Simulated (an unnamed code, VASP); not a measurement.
# FeO (Wuestite): VASP beside the unnamed code

The input INCAR:

```
SYSTEM = FeO
PREC = Accurate
ENCUT = 520
EDIFF = 1E-7
ISMEAR = 0
SIGMA = 0.05
LREAL = .FALSE.
LASPH = .TRUE.
NELM = 60
ALGO = Normal
ISIF = 2
LWAVE = .FALSE.
LCHARG = .FALSE.
GGA = PE
NBANDS = 14
```

The input KPOINTS:

```
regular mesh
0
G
  14 14 14
  0 0 0
```

File POSCAR:

```
FeO
1.0
    0.0000000000      2.0175544629      2.0175544629
    2.0175544629      0.0000000000      2.0175544629
    2.0175544629      2.0175544629      0.0000000000
Fe O
1 1
Direct
    0.0000000000      0.0000000000      0.0000000000
    0.5000000000      0.5000000000      0.5000000000
```

Input for the unnamed code:

```yaml
crystal:
  lattice:
    - [0.0, 2.0175544629, 2.0175544629]
    - [2.0175544629, 0.0, 2.0175544629]
    - [2.0175544629, 2.0175544629, 0.0]
  atoms:
    - { symbol: Fe, position: [0.0, 0.0, 0.0] }
    - { symbol: O, position: [0.5, 0.5, 0.5] }
basis:
  ecutwfc: 420
  ecutrho_ratio: 4
kpoints:
  mp_grid: { grid: [14, 14, 14] }
hamiltonian:
  xc: pbe
scf:
  occupations: { method: gaussian, width: 0.05 }
output:
  forces: true
  stress: true
  eigenvalues: true
```

Alike in both runs: task single point; functional PBE; k mesh 14 × 14 × 14; occupations gaussian, width 0.05 eV; no spin polarisation.

|  | VASP | unnamed code |
| --- | --- | --- |
| version | VASP 6.6.1 | unnamed code |
| potentials or method | VASP PAW PBE potentials, release 64 (Fe, O) | scalar-relativistic, plane waves, PAW |
| plane-wave cutoff (eV) | 520 | 420 |
| valence electrons in the cell | 14 | 22 |

```tsv
	VASP	unnamed code	unnamed code less VASP
gap on the k mesh at the Fermi level (eV)	none	none	-
pressure (GPa)	12.4	10.7	-1.67
```

A gap of «none» marks a metal or a gap that the smearing closes. The two sets of potentials don't hold the same shells in valence.

Caveats: the run has no spin polarisation; semilocal functionals often make such compounds metallic where correlation or magnetic order opens a gap, which also shifts bond lengths. Spin polarisation is off, so any magnetic state and its effect on volume and gap are missing.

How long it took:

- unnamed code: 3.2 s of wall time on 1 thread of an AMD EPYC (Zen 3), started by `dft run input.yaml --threads 1 --pin off --max-ram 2560MiB --backend cpu --events-out ev --progress --plain --runs-dir out`.

Each run was timed once on a host shared with other jobs, which can slow it. A run may also have computed things that aren't shown. The unnamed code was a development build. These times show the scale of the cost.
